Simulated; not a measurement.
# CoPd (R-3m): a series of runs, part 2 of 2

Earlier steps stand in the parts before.

### Step 3. Band structure, PBEsol, non-collinear spin, ferromagnetic start, spin-orbit coupling

input.yaml

```yaml
crystal:
  lattice:
    - [1.3459330638, 0.7770748167, 4.2939193827]
    - [-1.3459330638, 0.7770748167, 4.2939193827]
    - [0.0, -1.5541496334, 4.2939193827]
  atoms:
    - { symbol: Pd, position: [0.5, 0.5, 0.5] }
    - { symbol: Co, position: [0.0, 0.0, 0.0], spin: 2.0, spin_axis: [2.0, 0.0, 0.0] }
hamiltonian:
  xc: pbesol
  pseudopotentials: { kind: paw_fr }
magnetization:
  noncollinear: true
  spin_orbit: true
kpoints:
  mp_grid: { grid: [11, 11, 11] }
  band_path:
    path:
      - [[0.0, 0.0, 0.0], [0.5, 0.0, 0.0], [0.5, 0.1885003314, -0.1885003314]]
      - [[0.8114996686, 0.5, 0.1885003314], [0.5, 0.5, 0.5], [0.0, 0.0, 0.0], [0.3442501657, 0.0, -0.3442501657]]
      - [[0.6557498343, 0.3442501657, 0.0], [0.5, 0.5, 0.0], [0.6557498343, 0.6557498343, 0.1885003314], [0.5, 0.5, 0.5]]
      - [[0.5, 0.0, 0.0], [0.8114996686, 0.3442501657, 0.3442501657]]
    npoints: 14
scf:
  occupations: { method: fermi_dirac, width: 0.05 }
  n_extra_bands: 6
output:
  forces: true
  stress: true
  eigenvalues: true
  fatbands: false
  write_density: true
  write_potential: true
  elf: true
  volumetric_format: npy
```

Potentials or basis: built-in PAW.

The run is started by

```sh
dft run input.yaml --threads 2 --pin off --max-ram 5632MiB --backend cpu --events-out ev --progress --plain --runs-dir out
```

What it wrote:

```text
Warning: output.stress: scf.convergence.dr2_threshold = 1e-7 eV (the SCF's general default) is looser than the 2e-10 eV advised for a printed stress (1e-10 eV for each atom of the cell: 2). What an SCF threshold leaves in a stress goes as its square root, and in the free energy as the threshold itself, and one threshold admits the most on a small cell: of the crystals measured, under no hybrid functional and no lock of the moments, on runs that ended without the residual-converged pass, on stresses that held no estimate of that error, the worst erred by over 100 MPa in a component at 1e-7 eV an atom and by under 5 at 1e-10. Set scf.convergence.dr2_threshold to 2e-10 eV or tighter. The threshold is an SCF's pass mark: one that does not reach it within its budget of iterations ends unconverged, or closes short of it on a stop that the run arms, and scf.convergence.dr2_threshold's page says what that costs each kind of run
Warning: RAYON_NUM_THREADS=2 ignored (pool sized by the plan → 2); use --threads N
basis.fft_grid_basis auto: the FFT boxes are laid along the combinations [[1, -1, 0], [0, 1, 0], [0, -1, 1]] of the cell's own vectors, 2.692, 4.567 and 2.692 Å long. The dense box has 18×32×18 points. Along the cell's own vectors, as sized, it would have 32×32×32, 3.16 times as many. Of the 4 symmetry operations that the crystal satisfies within crystal.symmetry.tolerance (time reversal apart; of a slab, those that keep its plane) the dense box along the cell's own vectors carries 4, and the one as laid loses 2 of those. basis.fft_grid_basis: typed keeps the cell's own vectors: state it where this run's energies or levels are differenced outside the engine with another run's, or held beside a run that keeps those vectors. Those combinations have planes normal to reciprocal vector 3, as the cell's own vectors have. Each planar average written beside output.write_density, output.write_potential has a row for each plane of the box: 18. The volumetric files lie along those combinations, not along the cell's own vectors: a cube or XSF file states them, and fields.json those of NumPy files.
scf.n_extra_bands = 6 over 35 filled bands (N_el = 35.0): the run solves 41 bands
Engine: dft, x86_64-unknown-linux-gnu
Pseudopotentials: kind: paw_fr
Pseudopotential: Pd, paw_fr, valence charge 18, recommended cutoff 420 eV (normal), Pd.paw#standard-fr
Pseudopotential: Co, paw_fr, valence charge 17, recommended cutoff 420 eV (normal), Co.paw#standard-fr
Functional definition: PBEsol
  exchange = pbesol_x
  correlation = pbesol_c
Crystal: 2 atoms, lattice volume = 26.946 Å³
Basis set: ecut = 420 eV, 537 PW (Γ), FFT grids on a1−a2, a2, −a2+a3, exchange–correlation on 36×64×36 points (8 copies of the dense FFT grid, shifted against one another)
Bands: 41, of which v1, the nominal top of the filled ones, is band 35 counted from 1 (34 counted from 0)
Symmetry: 4 space group operations
Magnetic group: BNS 12.58 (UNI 65), of the structure as read, at distance tolerance 3.0e-5 Å
k-points: 366 of 1331
Projection manifold: j_resolved (fully-relativistic pseudo-atomic orbitals)
Non-local potential: Pd, projectors of the file, l = 0: 2, l = 1: 4, l = 2: 4, l = 3: 2
Non-local potential: Co, projectors of the file, l = 0: 3, l = 1: 4, l = 2: 6, l = 3: 2
PAW form: soft (Blöchl's): semilocal exchange-correlation on the pseudo side does not see the compensation charge
PAW frozen core: Pd, regenerated for the run's functional, and the local potential with it (the file was generated under x = pbe(κ = 0.804, μ = 0.2195149727645171), c = pbe(β = 0.06672455060314922))
PAW frozen core: Co, regenerated for the run's functional, and the local potential with it (the file was generated under x = pbe(κ = 0.804, μ = 0.2195149727645171), c = pbe(β = 0.06672455060314922))
PAW one-centre angular grid: Pd, 590 points (default); XC on 64 Gauss nodes
PAW one-centre angular grid: Co, 590 points (default); XC on 64 Gauss nodes
Initial density: superposition of atomic densities (chi_scale 0.1, normalization cell)
Starting moments: Σ|m| = 2 μB on 1 of 2 sites
Initial wavefunctions: pseudopotential atomic-orbital guess
Functional: x = pbesol(κ = 0.804, μ = 0.12345679012345678), c = pbesol(β = 0.046)
SCF iter   1: F=—  HF=-12011.456417 eV  |F-HF|=—  |Δ(HF+E_count)|=         —  Δρ=5.59e-1  dr2=1.22e2  dr2_m=5.30e0  ethr=3.10e-3  |M|=3.07e-1 ∫|m|=3.53e-1 μB  |m|>n=0.0e0 m-floor=0.0e0 τ_xc=0.0e0 mc-row=0.0e0  β_m=0.30  ⟨swp⟩=9.1  Hψ=77687  notcnv=0  defer=11
preconditioner: auto → none  [metal: Δε(μ)=0.004 eV  Ē_g=6.470 eV  σ=0.050 eV  W_gap=0.02  n_scr=8 (ndim 8)  ℏωp=31.2 eV  f_vac=0.000  D(μ)=2.49/eV (n_scr^D=28)  sad-step TF]
SCF iter   2: F=—  HF=-12004.660001 eV  |F-HF|=—  |Δ(HF+E_count)|=    6.80e0  Δρ=4.19e-1  dr2=2.85e1  dr2_m=4.92e-1  ethr=3.10e-3  |M|=1.94e0 ∫|m|=1.97e0 μB  |m|>n=0.0e0 m-floor=0.0e0 τ_xc=3.0e-5 mc-row=0.0e0  β_m=1.00  ⟨swp⟩=4.0  Hψ=39048  notcnv=0  defer=134
SCF iter   3: F=—  HF=-12001.519606 eV  |F-HF|=—  |Δ(HF+E_count)|=    3.14e0  Δρ=7.40e-2  dr2=9.74e-1  dr2_m=1.63e-1  ethr=3.10e-3  |M|=2.12e0 ∫|m|=2.21e0 μB  |m|>n=0.0e0 m-floor=0.0e0 τ_xc=1.7e-4 mc-row=0.0e0  β_m=1.00  ⟨swp⟩=3.2  Hψ=35986  notcnv=0  defer=64
SCF iter   4: F=—  HF=-12001.472349 eV  |F-HF|=—  |Δ(HF+E_count)|=   4.73e-2  Δρ=4.20e-2  dr2=2.49e-1  dr2_m=3.52e-3  ethr=2.78e-3  |M|=2.14e0 ∫|m|=2.27e0 μB  |m|>n=0.0e0 m-floor=0.0e0 τ_xc=2.9e-4 mc-row=0.0e0  β_m=0.30  ⟨swp⟩=2.0  Hψ=19558  notcnv=0  defer=88
[... 12 lines left out ...]
SCF 1 converged in 14 iterations: F = -12001.660350 eV  dr2 = 1.80e-9
NSCF: frozen V_eff on 130 k-points
SCF converged after 14 iterations
Magnetization: |M| = 2.1782 μB,  M = (+2.1782, +0.0000, +0.0000) μB
Absolute magnetization: 2.3837 μB (∫|m|, with the PAW one-centre terms)
  site 0: m = (+0.2976, +0.0000, +0.0000) μB, |m| = 0.2976 μB  (R = 1.09 Å)
  site 1: m = (+1.9730, +0.0000, +0.0000) μB, |m| = 1.9730 μB  (R = 1.09 Å)
Free energy (F): -12001.660350 eV
Harris-Foulkes:  -12001.660350 eV  (|F-HF|=3.71e-10)
Internal energy: -12001.643717 eV  (E = F + TS)
E sigma→0 (E₀):  -12001.652033 eV
Entropy (-TS):   -0.016633 eV (-8.316 meV/atom)
Fermi energy:    18.343890 eV
--- Per-component energies (eV) ---
  E_band       = -420.571279
  E_kinetic    = 962.478415
  E_local      = -4757.377683  (includes V_loc(G=0)·N_el)
  E_nonlocal   = 675.762389
  E_hartree    = 1964.378474
  E_xc         = -323.908606
  E_vxc        = -413.646021  (∫ρ·V_xc dr)
  E_paw        = -5169.331405  (= ΣΔE_a)
  E_vpaw       = -816.547210  (= ΣTr[D̂ρ^β])
  E_aug_tail   = 0.000257  (compensation charges beyond the density's cutoff)
  E_ewald      = -5354.139383
  E_core_change = 0.493825  (= ΣΔE_core)
  E_smearing   = -0.016633  (= −TS)
  E_closure    = -0.000000  (closes the sum)
  Σ components = -12001.660350   (vs F -12001.660350, Δ=0.00e0)
--- Forces (eV/Å), atoms counted from 1 ---
  atom   1  Pd     0.00000000     0.00000000     0.00000000
  atom   2  Co     0.00000000     0.00000000     0.00000000
  max |Σ_I F_I| component: 0.00e0 eV/Å
--- Stress (GPa, compression-positive) ---
      -10.548311       0.000000       0.000000
        0.000000     -10.539895       0.002666
        0.000000       0.002665      -9.142754
  P = ⅓ Tr σ = -10.0770 GPa (-100.770 kbar)
--- Band table (eV; the first three rows and the last of 366) ---
  k-point 0: bands = ["-77.5757", "-75.2504", "-66.3108", "-66.0524", "-41.8443", "-41.2756", "-40.3577", "-38.9276", "-38.3944", "-38.0794", "-34.9790", "-34.8691", "-30.6033", "-30.4241", "-30.2704", "-30.2513", "10.2286", "10.2711", "12.7313", "13.0247", "14.8508", "14.8515", "15.3011", "15.3098", "15.4531", "15.4872", "15.5574", "16.4428", "16.4715", "16.6069", "16.6115", "16.9549", "17.5438", "17.5452", "18.1254", "18.1265", "18.5859", "18.6150", "19.0801", "19.0803", "24.6083"]
  k-point 1: bands = ["-77.5748", "-75.2493", "-66.3069", "-66.0485", "-41.8470", "-41.2777", "-40.3618", "-38.9304", "-38.3968", "-38.0840", "-34.9883", "-34.8785", "-30.6132", "-30.4259", "-30.2873", "-30.2766", "10.4983", "10.5422", "12.9207", "13.2179", "14.7589", "14.9300", "15.2570", "15.3186", "15.4817", "15.5544", "15.5962", "16.1216", "16.4471", "16.5329", "16.6045", "16.7341", "17.0122", "17.4839", "17.8587", "18.1385", "18.1888", "19.0293", "19.6739", "20.2163", "24.7010"]
  k-point 2: bands = ["-77.5722", "-75.2465", "-66.2965", "-66.0380", "-41.8543", "-41.2835", "-40.3726", "-38.9384", "-38.4033", "-38.0961", "-35.0136", "-34.9039", "-30.6429", "-30.4314", "-30.3427", "-30.3286", "11.2553", "11.3055", "13.3829", "13.6770", "14.5345", "14.8393", "14.9433", "15.3598", "15.4821", "15.6847", "15.8018", "15.8527", "15.9814", "16.3754", "16.5545", "16.7266", "17.0942", "17.3234", "17.4843", "17.9307", "18.3799", "18.9032", "21.1922", "21.7231", "25.0954"]
  k-point 365: bands = ["-77.5747", "-75.2493", "-66.3070", "-66.0486", "-41.8446", "-41.2809", "-40.3583", "-38.9281", "-38.4014", "-38.0795", "-34.9893", "-34.8811", "-30.6104", "-30.4385", "-30.2946", "-30.2660", "12.2661", "12.3234", "12.5036", "12.6374", "14.6160", "14.8558", "14.8997", "15.0680", "15.4103", "15.4936", "15.6563", "15.8486", "15.9545", "16.2985", "16.4175", "16.5348", "16.9322", "16.9414", "17.2321", "17.6533", "17.7106", "17.8478", "18.6331", "18.7533", "31.6133"]
```

Run time: 1.8 min. Hardware: 2 threads of Intel Xeon Platinum 8259CL at 2.50GHz (Skylake/Cascade Lake), shared host; peak memory 0.99 GiB.

Results:

```
Free energy            : -12001.6603 eV
Pressure               : -10.1 GPa
Band gap on the k mesh : none (metal or under the smearing width)
Net moment             : 2.18 μB per cell
Absolute moment        : 2.38 μB per cell
```

Stress tensor (GPa, compression positive):
```
-10.55   0.00   0.00
  0.00 -10.54   0.00
  0.00   0.00  -9.14
```

Levels at the corners of the path, in eV from the Fermi level:
| point | band 30 | band 31 | band 32 | band 33 | band 34 | band 35 | band 36 | band 37 | band 38 | band 39 |
| --- | --- | --- | --- | --- | --- | --- | --- | --- | --- | --- |
| Γ | -1.74 | -1.73 | -1.39 | -0.80 | -0.80 | -0.22 | -0.22 | 0.24 | 0.27 | 0.74 |
| L | -1.88 | -1.17 | -1.01 | -0.23 | -0.08 | -0.01 | 0.91 | 1.90 | 2.95 | 2.99 |
| B1 | -1.14 | -1.10 | -0.90 | -0.51 | -0.34 | 0.35 | 0.59 | 4.28 | 4.86 | 5.18 |
| B | -1.14 | -1.10 | -0.90 | -0.51 | -0.34 | 0.35 | 0.59 | 4.28 | 4.86 | 5.18 |
| Z | -1.89 | -1.88 | -1.55 | -1.55 | -1.25 | -1.25 | -1.23 | -0.61 | -0.61 | 0.26 |
| Γ | -1.74 | -1.73 | -1.39 | -0.80 | -0.80 | -0.22 | -0.22 | 0.24 | 0.27 | 0.74 |
| X | -1.21 | -1.13 | -0.94 | -0.52 | -0.25 | 0.26 | 0.56 | 4.33 | 4.86 | 5.10 |
| Q | -1.22 | -1.13 | -0.93 | -0.53 | -0.25 | 0.26 | 0.56 | 4.33 | 4.86 | 5.10 |
| F | -0.57 | -0.20 | -0.07 | -0.07 | -0.03 | 0.56 | 0.74 | 0.85 | 0.99 | 2.51 |
| P1 | -1.03 | -0.90 | -0.26 | -0.07 | 0.31 | 0.57 | 0.92 | 1.21 | 1.71 | 1.85 |
| Z | -1.89 | -1.88 | -1.55 | -1.55 | -1.25 | -1.25 | -1.23 | -0.61 | -0.61 | 0.26 |
| L | -1.88 | -1.17 | -1.01 | -0.23 | -0.08 | -0.01 | 0.91 | 1.90 | 2.95 | 2.99 |
| P | -0.98 | -0.90 | -0.26 | -0.06 | 0.30 | 0.58 | 0.91 | 1.21 | 1.71 | 1.86 |

Moments on the atoms (μB; x, y, z):
```
Pd  0.28 0.00 0.00
Co  1.88 0.00 0.00
```

Caveat: the PAW data sets come from PBE, with cores solved anew for the run's functional, which leaves a small shift of forces and pressure; the thresholds are loose for stress.
